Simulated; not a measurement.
TaBiO₄: gradients before and after relaxing the atoms

Start: a structure deposited in the COD, atoms as given.

```yaml
crystal:
  lattice:
    - [5.63840, 0.00000, 0.00000]
    - [0.00000, 11.77300, 0.00000]
    - [0.00000, 0.00000, 4.96080]
  atoms:
    - { symbol: Ta, position: [0.36290, 0.25000, 0.25000] }
    - { symbol: Ta, position: [0.13710, 0.75000, 0.25000] }
    - { symbol: Ta, position: [0.63710, 0.75000, 0.75000] }
    - { symbol: Ta, position: [0.86290, 0.25000, 0.75000] }
    - { symbol: Bi, position: [0.25000, 0.00000, 0.72080] }
    - { symbol: Bi, position: [0.25000, 0.50000, 0.77920] }
    - { symbol: Bi, position: [0.75000, 0.00000, 0.27920] }
    - { symbol: Bi, position: [0.75000, 0.50000, 0.22080] }
    - { symbol: O, position: [0.58100, 0.90700, 0.59400] }
    - { symbol: O, position: [0.91900, 0.09300, 0.59400] }
    - { symbol: O, position: [0.58100, 0.59300, 0.90600] }
    - { symbol: O, position: [0.91900, 0.40700, 0.90600] }
    - { symbol: O, position: [0.41900, 0.09300, 0.40600] }
    - { symbol: O, position: [0.08100, 0.90700, 0.40600] }
    - { symbol: O, position: [0.41900, 0.40700, 0.09400] }
    - { symbol: O, position: [0.08100, 0.59300, 0.09400] }
    - { symbol: O, position: [0.13600, 0.30300, 0.53700] }
    - { symbol: O, position: [0.36400, 0.69700, 0.53700] }
    - { symbol: O, position: [0.13600, 0.19700, 0.96300] }
    - { symbol: O, position: [0.36400, 0.80300, 0.96300] }
    - { symbol: O, position: [0.86400, 0.69700, 0.46300] }
    - { symbol: O, position: [0.63600, 0.30300, 0.46300] }
    - { symbol: O, position: [0.86400, 0.80300, 0.03700] }
    - { symbol: O, position: [0.63600, 0.19700, 0.03700] }
```

Atoms are numbered from 1 in the order listed; like atoms form one site, named after its first atom.

All values are calculated (DFT, PBE, plane waves and PAW, scalar-relativistic, 420 eV cutoff, Γ-centred 4×2×5 k-points, Fermi–Dirac smearing 0.02 eV), not measured.

The largest force at the start is 2.5 eV/Å. Relaxing the ions at fixed cell moves them by 0.164 Å at most (atom 18, O) and 0.107 Å rms. End positions:

```
CELL_PARAMETERS angstrom
5.63840 0.00000 0.00000
0.00000 11.77300 0.00000
0.00000 0.00000 4.96080
ATOMIC_POSITIONS crystal
Ta 0.36223 0.25000 0.25000
Ta 0.13777 0.75000 0.25000
Ta 0.63777 0.75000 0.75000
Ta 0.86223 0.25000 0.75000
Bi 0.25000 0.00000 0.72937
Bi 0.25000 0.50000 0.77063
Bi 0.75000 0.00000 0.27063
Bi 0.75000 0.50000 0.22937
O 0.58446 0.90168 0.58473
O 0.91554 0.09832 0.58473
O 0.58446 0.59832 0.91527
O 0.91554 0.40168 0.91527
O 0.41554 0.09832 0.41527
O 0.08446 0.90168 0.41527
O 0.41554 0.40168 0.08473
O 0.08446 0.59832 0.08473
O 0.14022 0.30726 0.50581
O 0.35978 0.69274 0.50581
O 0.14022 0.19274 0.99419
O 0.35978 0.80726 0.99419
O 0.85978 0.69274 0.49419
O 0.64022 0.30726 0.49419
O 0.85978 0.80726 0.00581
O 0.64022 0.19274 0.00581
```

```csv
site,atom,moved (Å),first shell before,first shell after,V_zz before (10²¹ V/m²),η before
Ta,1,0.004,6 O at 1.97–2.03 Å,6 O at 1.91–2.09 Å,14.17,0.03
Bi,5,0.043,4 O at 2.13–2.25 Å; also 2 O at 2.69 Å,6 O at 2.15–2.69 Å,-43.2,0.24
O9,9,0.080,"1 Ta at 2.03 Å, 2 Bi at 2.13–2.25 Å","1 Ta at 1.99 Å, 2 Bi at 2.15–2.33 Å",-4.82,0.96
O17,17,0.164,"2 Ta at 1.97–2.01 Å, angle 141°","2 Ta at 1.91–2.09 Å, angle 140°",-2.15,0.55
```

Question: How do the gradients change?

Answer: 

```csv
site,atom,V_zz after,η after,change of V_zz
Ta,1,-7.51,0.27,–
Bi,5,-39.7,0.17,+3.48
O9,9,5.41,0.95,–
O17,17,1.27,1.00,–
```

The largest change of V_zz along a kept axis is on Bi, from -43.2 to -39.7. The whole tensor moves most on Ta, by 11.88 along its most changed direction. In per cent, |V_zz| changes by -8 on Bi (all sites that start above 0.5, bar those whose gradient vanishes or changes sign or whose main axis turns by over 40°). On Ta, O9, O17 the largest principal value lies along another axis in the second run, so the two V_zz can't be compared directly.

Spin–orbit coupling is left out, which by the program's warning shifts gradients at and beside heavy atoms such as Bi by some per cent, and by up to a factor of two. With these PAW files V_zz is typically within 2 to 3 % of all-electron values, but misses above 10 % occur on Ta.
Before: At this cell the PBE pressure is 5 GPa, so with PBE the cell would grow if it were relaxed.
After: At this cell the principal stresses reach 5 GPa in size with PBE, which can matter for small gradients.

Of two timed runs behind this (inputs of 24 atoms), the shorter needed 82 s of wall time and the longer 6.3 min, on one thread of Arm Neoverse V1. Launch command: `dft run input.yaml --threads 1 --pin off --max-ram 3072MiB --backend cpu --events-out ev --progress --plain --runs-dir out`. The hosts were shared, so the times are rough. The program was a development build.
